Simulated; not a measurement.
**SiSe2: competing structures**

Computed with DFT PBE, scalar-relativistic, plane waves, PAW. All cells share a 420 eV cutoff and Γ-centred k meshes spaced at most 0.3 Å⁻¹ (0.19 for metals, 2π included).

Temperature and zero-point effects are left out. Only the structures computed here compete, so a lower one can exist. The k mesh leaves about 4 meV/atom of noise in metals. No dispersion correction is applied, so the spacing between layers, chains or molecules is poorly fixed, and with it the volume and density (SiSe2 Ibam, SiSe2 P2_1/c, SiSe2 R3m, SiSe2 P6/mmm). No run is spin-polarised.

```csv
#,started from,space group,atoms,V (Å³/atom),ΔE (meV/atom),gap on mesh (eV)
1,database cell,Ibam (No. 72),6,36.8,0,2.26
2,database cell,P2_1/c (No. 14),24,32.8,3,2.50
3,database cell,Ibam (No. 72),6,42.4,4,2.31
4,3R molybdenite type,R3m (No. 160),3,22.4,525,0.00
5,"AlB2 type, changed",P6/mmm (No. 191),3,20.6,1062,0.00
6,cubic Laves (C15) type,Fd-3m (No. 227),6,21.4,1419,0.00
```

The first two are tied within the noise. The first: Space group Ibam (No. 72), orthorhombic, a = 6.654 Å, b = 11.180 Å, c = 5.934 Å. Around Si lie 4 Se at 2.30 Å and 2 Si at 2.97 Å; around Se lie 2 Si at 2.30 Å. Its energy against the elements is -0.459 eV/atom. Formation energies are uncorrected and refer to the lowest elemental structures computed at the same level.

Space group Ibam (No. 72). a = 6.654 Å, b = 11.180 Å, c = 5.934 Å, α = 90.00°, β = 90.00°, γ = 90.00°
| atom | site | symmetry | x | y | z |
| --- | --- | --- | --- | --- | --- |
| Si | 4a | 222 | 0.0000 | 0.0000 | 0.2500 |
| Se | 8j | ..m | 0.3117 | 0.6105 | 0.5000 |

The second: Space group P2_1/c (No. 14), monoclinic, a = 7.055 Å, b = 17.907 Å, c = 6.351 Å, β = 101.3°. Around Si on Wyckoff site e (4 atoms of the primitive cell) lie 4 Se at 2.30–2.31 Å and 2 Si at 2.96–2.98 Å; Si on Wyckoff site e (4 atoms of the primitive cell) has 4 Se at 2.30–2.32 Å; Se on Wyckoff site e (4 atoms of the primitive cell) is coordinated by 2 Si at 2.30–2.31 Å; around Se on Wyckoff site e (4 atoms of the primitive cell) lie 2 Si at 2.30–2.32 Å.

Cost: 10 of the runs behind this (inputs of 2 to 24 atoms) needed 1.4 s to 9.5 min of wall time each (median 68 s), on 1 to 4 threads of various Arm Neoverse and Intel Xeon processors (where recorded). Launch command of the longest: `dft run input.yaml --threads 1 --pin off --max-ram 2560MiB --backend cpu --events-out ev --progress --plain --runs-dir out`. Some hosts were shared, so the times are rough. The program was a development build.
